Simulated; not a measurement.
## CuI: the effect of target pressure

CuI:

```
CELL_PARAMETERS angstrom
4.09020 0.00000 0.00000
0.00000 4.09020 0.00000
0.00000 0.00000 6.55146
ATOMIC_POSITIONS crystal
I 0.00000 0.50000 0.74303
I 0.50000 0.00000 0.25697
Cu 0.00000 0.00000 0.00000
Cu 0.50000 0.50000 0.00000
```

Measurements of this composition are mostly on another form, of space group No. 216.

Alike in all runs:

| Quantity | Value |
| --- | --- |
| Program | unnamed code |
| Task | relaxation of cell and atoms |
| Functional | PBEsol |
| Potentials or basis | all-electron LAPW, scalar-relativistic |
| Basis error allowed | 0.002 eV/atom |
| k mesh | 7 × 7 × 4 |
| Occupations | fermi-dirac, width 0.05 eV |
| Spin | no spin polarisation |

Each run relaxes the cell or the atoms first.

**Question.** One run gave: relaxed volume 25.99 Å³/atom; gap on the mesh 1.52 eV. Which target pressure did it use?
A. 30 GPa
B. 0 GPa
C. 20 GPa
D. 10 GPa
E. 5 GPa

**Answer.** B.

```tsv
target pressure	relaxed volume (Å³/atom)	gap on the mesh (eV)
0 GPa	25.99	1.52
5 GPa	22.00	1.47
10 GPa	20.42	1.49
20 GPa	18.54	1.19
30 GPa	17.33	0.83
```

Caveats: spin-orbit coupling is left out, which moves the levels of the heavy elements; an odd mesh through Γ misses points on the zone boundary, where band edges often lie; this functional lacks dispersion, which binds the layers, so the pressure and a relaxed spacing across them are unreliable; the volume moved by over 15 % (some runs).

Runs at the PBE level aren't shown here.

Time and hardware: 5 timed runs behind this (PBEsol cell relaxation; inputs of 4 atoms) took 65 s to 2.5 min of wall time each (median 2.1 min), on 2 threads of Arm Neoverse V1. Launch command: `dft run input.yaml --threads 2 --pin off --max-ram 8192MiB --backend cpu --events-out ev --progress --plain --runs-dir out`. The hosts were shared, and the program was a development build.
